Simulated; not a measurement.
# SiO2: a test of stability by relaxation

Aim: for SiO2, break the symmetry and see whether a relaxation comes back.

Method: DFT LDA, scalar-relativistic, plane waves, PAW.

1 further run of the same task is left out (it didn't finish). Runs told in other sessions of the task aren't counted.

**What is known from experiment.**

**Q: Which phase do the measurements concern?**

A: They concern α-quartz, the trigonal form of SiO₂ that is stable at ordinary pressure from low temperature up to roughly 570 °C. Its space group is P3₁21, or P3₂21 for crystals of the opposite hand. The two forms have the same phonon frequencies.

**Q: What are the infrared-active phonon frequencies?**

A: They were obtained at 1.5 K by fitting the infrared reflectivity of a polished y-cut single crystal, with the transverse (TO) and longitudinal (LO) frequencies as free parameters [1]. For the A2 modes, polarised along the c axis, the TO/LO pairs are 360.7/384.8, 497.9/553.6, 773.7/789.9 and 1073.0/1238.7 cm⁻¹ [1]. For the E modes numbered 3 to 8, polarised perpendicular to c, they are 391.5/403.0, 454.0/510.5, 695.9/698.4, 797.2/810.0, 1063.7/1230.7 and 1157.2/1154.9 cm⁻¹ [1].

The last E pair has its LO frequency below its TO frequency because it lies inside the wide TO–LO interval of the pair before it. A calculation that lists LO modes by rising frequency will place 1154.9 before 1230.7 cm⁻¹, so TO and LO modes should not be paired by rank there. Calculated LO frequencies need the long-range electric field, with the wavevector along c for A2 and perpendicular to c for E.

**Q: Where are the main features of the ultraviolet spectrum?**

A: At 10 K, the reflectivity of a polished z-cut crystal, taken at 17.5° incidence, peaks at about 10.4, 11.4, 14.1 and 17.3 eV [2]. At this small angle the light's electric field lies mostly perpendicular to c. Kramers–Kronig analysis of the reflectivity puts the first peak of the absorption spectrum at about 10.5 eV [2]. The reflectivity and absorption peaks are different quantities and need not coincide, so a calculated spectrum is best compared with the matching one.

The first peak is generally assigned to an exciton, and its energy is not a band gap. A calculation that omits the attraction between electron and hole is therefore no fair match for it, even if its gap is accurate.

**Q: How large is the piezoelectric response?**

A: A direct quasi-static measurement with a Berlincourt meter, on an X-cut single crystal at room temperature, gave d₁₁ = 2.5 ± 0.1 pm/V [3]. The same paper quotes 2.31 pm/V from earlier work on single crystals and considers its own result to be in line with it [3]. The difference is 0.19 pm/V, nearly twice the stated uncertainty. For the shear coefficient d₁₄, the value quoted from the earlier work is 0.727 pm/V [3].

**Q: What are the refractive indices?**

A: Quartz-type microcrystals, found in the solid residue of an evaporated aqueous silicon colloid, have an ordinary index of 1.544 and an extraordinary index of 1.553 [4]. The birefringence is thus +0.009. Both indices agree with the usual visible-light values for quartz, 1.54 and 1.55.

Sources

[1] "Low-temperature infrared dielectric function of hyperbolic $\alpha$-quartz" (2019, arXiv:1902.03072)
[2] "Temperature dependence of reflectivity of amorphous silicon dioxide: Evidence of delocalized excitons weakly scattered by phonons" (2010, arXiv:1009.3873)
[3] "Piezoelectricity in Nominally Centrosymmetric Phases" (2021, arXiv:2109.12074)
[4] "Energy Electronegativity and Chemical Bonding" (2022, doi:10.3390/molecules27238215)

The runs below aren't set against these values.

## (1) The structure to begin with

Symmetry: P3_121, No. 152, trigonal system. Conventional cell: a = 4.868 Å, b = 4.868 Å, c = 5.367 Å, α = 90.00°, β = 90.00°, γ = 120.00°. Si (site symmetry 2) is surrounded by 4 O at 1.61 Å. O (site symmetry 1) has 2 Si at 1.61 Å in its first shell of neighbours.

Coordinates:

```xyz
9
Lattice="4.8681 0.0000 0.0000 -2.4341 4.2159 0.0000 0.0000 0.0000 5.3668" Properties=species:S:1:pos:R:3 pbc="T T T"
Si    2.2635    0.0000    1.7889
Si   -1.1318    1.9603    3.5779
Si    1.3023    2.2557    0.0000
O     1.3308    1.1626    1.1857
O     3.1959    0.5712    2.9746
O     2.7755    2.4821    4.7635
O     0.3415    1.7338    4.1811
O    -1.1033    3.0533    2.3922
O     0.7618    3.6448    0.6033
```

This cell was relaxed beforehand with the same method: volume 12.24 Å³/atom, gap on the mesh 5.82 eV.

## (2) The reference cell

The reference gives a free energy of -5168.1603 eV, pressure -0.03 GPa, largest force 0.001 eV/Å and gap on the mesh 5.82 eV. It was computed beforehand with the settings of the runs below.

## (3) The disturbance

All atoms moved at random, sigma 0.15 Å a component. Displacements in the unstrained cell, with the mean shift removed:

```csv
atom,ux (Å),uy (Å),uz (Å)
Si1,0.061,-0.106,-0.020
Si2,0.122,-0.003,-0.009
Si3,-0.011,-0.182,-0.210
O4,0.128,-0.012,0.091
O5,-0.051,0.146,-0.039
O6,0.103,0.050,0.052
O7,-0.039,-0.091,-0.217
O8,-0.133,0.120,0.080
O9,-0.180,0.078,0.273
```

## (4) Single point of the disturbed structure

Contents of input.yaml:

```yaml
crystal:
  lattice:
    - [4.8681134451, 0.0, 0.0]
    - [-2.4340567226, 4.215909912, 0.0]
    - [0.0, 0.0, 5.3667873538]
  atoms:
    - { symbol: Si, position: [0.4649604181, -0.0250288329, 0.3296318843] }
    - { symbol: Si, position: [0.0247214012, 0.4643477568, 0.6649128574] }
    - { symbol: Si, position: [0.5111389662, 0.4917631496, -0.0390456391] }
    - { symbol: O, position: [0.436011798, 0.2728801007, 0.2378037151] }
    - { symbol: O, position: [0.7311470982, 0.1700847546, 0.5469219794] }
    - { symbol: O, position: [0.8916275865, 0.6005014442, 0.8972604222] }
    - { symbol: O, position: [0.2569784661, 0.3896439209, 0.7386932834] }
    - { symbol: O, position: [0.122437954, 0.7527724046, 0.4606363776] }
    - { symbol: O, position: [0.5609763116, 0.8830353015, 0.1631851196] }
basis:
  ecutwfc: 420
kpoints:
  mp_grid: { grid: [6, 6, 4] }
hamiltonian:
  xc: lda
scf:
  occupations: { method: gaussian, width: 0.05 }
output:
  forces: true
  stress: true
  eigenvalues: true
```

The run is started by

```
> dft run input.yaml --threads 2 --pin off --max-ram 5120MiB --backend cpu --events-out ev --progress --plain --runs-dir out
```

The log of the run, shortened:

```text
Warning: RAYON_NUM_THREADS=2 ignored (pool sized by the plan → 2); use --threads N
[...]
Pseudopotentials: kind: paw
Pseudopotential: Si, paw, valence charge 4, recommended cutoff 420 eV (normal), Si.paw
Pseudopotential: O, paw, valence charge 6, recommended cutoff 420 eV (normal), O.paw
Functional definition: SPW92
[...]
Crystal: 9 atoms, lattice volume = 110.145 Å³
Basis set: ecut = 420 eV, 2171 PW (Γ)
Bands: 33, of which v1, the nominal top of the filled ones, is band 24 counted from 1 (23 counted from 0)
Symmetry: 1 space group operations
Space group: P1 (ITA 1), of the structure as read, at distance tolerance 4.8e-5 Å
k-points: 76 of 144 (time reversal used)
[...]
E sigma→0 (E₀):  -5157.370132 eV
Fermi energy:    4.985995 eV
[...]
--- Forces (eV/Å), atoms counted from 1 ---
  atom   1  Si   -27.02308768    16.45179106    35.26262441
  atom   2  Si   -13.93930420     4.23542660    -4.89834388
  atom   3  Si     3.54581162     1.01070973     6.03467291
  atom   4  O     -3.09912880     3.85218113    -4.61433517
  atom   5  O     -0.13440776    -1.80271506     0.81853877
  atom   6  O     -2.08902998    -1.06272076    -0.15112873
  atom   7  O     12.17096958    -1.73588691     4.97335016
  atom   8  O      1.31329475    -0.89957344     1.04970577
[...]
--- Stress (GPa, compression-positive) ---
       45.113893     -20.072827     -26.486867
      -20.072828       4.931442      17.842815
      -26.486867      17.842813      38.110315
  P = ⅓ Tr σ = 29.3852 GPa (293.852 kbar)
--- Band table (eV; the first three rows and the last of 76) ---
[...]
```

It took 4.3 s on 2 threads of AMD EPYC 9R45 (Zen 5), shared host; peak memory 0.51 GiB.

[end of part 1 of 3]
